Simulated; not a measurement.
# Understanding TlI from first principles

**The experiment.** The Crystallography Open Database holds a cell as deposited of orthorhombic TlI (space group Cmcm), temperature not stated (1963): axes, shortest first, 4.582, 5.251, 12.920 Å, 38.86 Å³/atom.

The computed numbers are results of r²SCAN, scalar-relativistic (no spin polarisation) in a plane-wave PAW code at 500 eV, Γ-centred 6×6×4 mesh, 0.05 eV Gaussian smearing; PAW files: the program's generated set soft_2.

The chain of runs began from a cell as deposited in COD, expanded in volume.

The relaxed structure (symmetry read at 0.01 Å). Symmetry: Cmcm, No. 63, orthorhombic system. The conventional cell has a = 4.677 Å, b = 13.060 Å, c = 5.257 Å, α = 90.00°, β = 90.00°, γ = 90.00°. Tl (site symmetry m2m) is surrounded by 5 I at 3.34 to 3.54 Å. Around I (site symmetry m2m) lie 5 Tl at 3.34 to 3.54 Å. (Shells end 15 % past the nearest neighbour.)

What kind of gap is it?

It is indirect by only 0.01 eV, as good as direct: 2.53 eV. Within 0.6 eV of the edges the projected states are 78 % I 5p at the top of the valence band and 86 % Tl 6p at the bottom of the conduction band. Crossing the gap moves an electron from the anion's filled p shell to the metal's empty orbitals, as in ionic insulators.

How ionic is it?

Bader charges against formal ones: Tl +0.60 (+1), I −0.60 (−1). The cations give up 60 % of the formal charge; Bader charges stay under formal ones because the anions' density reaches into the cations' basins, the more so the higher the formal charge and the softer the anion.

How stiff is it, in energy terms?

B0·V0 = 14.7 GPa × 40.21 Å³ = 3.69 eV/atom sets the scale: near the minimum ΔE ≈ ½ B0 V0 x², with x = V/V0 − 1, and a pressure of 0.15 GPa squeezes the volume by about 1 %. At the ends of the curve: x = −4.2 % predicts 3.2 meV/atom and the run gives 3.6; x = +6.8 % predicts 8.5 meV/atom and the run gives 7.1. The curve is steeper than the parabola on the compressed side and flatter on the expanded side: the bulk modulus rises with pressure.

Which Debye temperature follows from the elastic moduli?

K = 15.3 GPa and G = 7.0 GPa (Hill). With a density of 6.852 g/cm³ (mean mass 165.6 u, 40.14 Å³/atom), K = 15.26 and G = 6.99 GPa from the unrounded constants, v_l = √((K + 4G/3)/ρ) = 1890 m/s and v_t = √(G/ρ) = 1010 m/s. The mean [(1/v_l³ + 2/v_t³)/3]^(−1/3) is 1130 m/s, and θ_D = (ħ/k_B)(6π²/V)^(1/3) v_m ≈ 98 K, with V the volume an atom.

All results together:

| Quantity | Value |
| --- | --- |
| Volume | 40.14 Å³/atom |
| Band gap | 2.53 eV (band path included; the mesh alone gives 2.78 eV) |
| Smallest direct gap | 2.54 eV |
| Bader charges | Tl 0.60; I -0.60 e |
| Formation energy from the elements (0 K, uncorrected) | -0.76 eV/atom |
| Bulk modulus (Birch–Murnaghan) | 14.7 GPa |
| Pressure derivative B0′ | 7.2 |
| Shear modulus (Hill) | 7.0 GPa |
| Young's modulus | 18.2 GPa |
| Poisson's ratio | 0.30 |
| Elastically stable | yes |

**Comparison.** The computed cell (4.677, 5.257, 13.060 Å, 40.14 Å³/atom) differs from the database's by +3.3 % in volume, about +1.1 % in length. The axes miss by +2.1 %, +0.1 %, +1.1 %. The static lattice lacks zero-point motion and thermal expansion, roughly 2.1 to 5.3 % in volume at 300 K (room temperature assumed) by Grüneisen's rule, γ·3k_BT/(B0·V0) with γ of 1 to 2.5, so this level's own overestimate is larger than the figure, nearer 5 to 9 %. Spin–orbit coupling, left out, also moves the volume of such heavy elements' compounds.

Kohn–Sham gaps of semilocal functionals lie under measured ones, often by a third or more. For elements this heavy, spin–orbit coupling would shift levels and gaps; it isn't included here.

Wall time of the runs with 4 atoms in the input, where recorded: r2SCAN fixed-volume relaxation (5 runs), 40 to 56 s each; r2SCAN single point, 52 s; r2SCAN elastic-constant run, 6.6 min. They ran on 4 threads of Intel Xeon Platinum 8259CL (Skylake/Cascade Lake). Launch command: `dft run input.yaml --threads 4 --pin off --max-ram 7168MiB --backend cpu --events-out ev --progress --plain --runs-dir out`. This isn't a like-for-like benchmark. The hosts were shared, so the times are rough. The program was a development build.
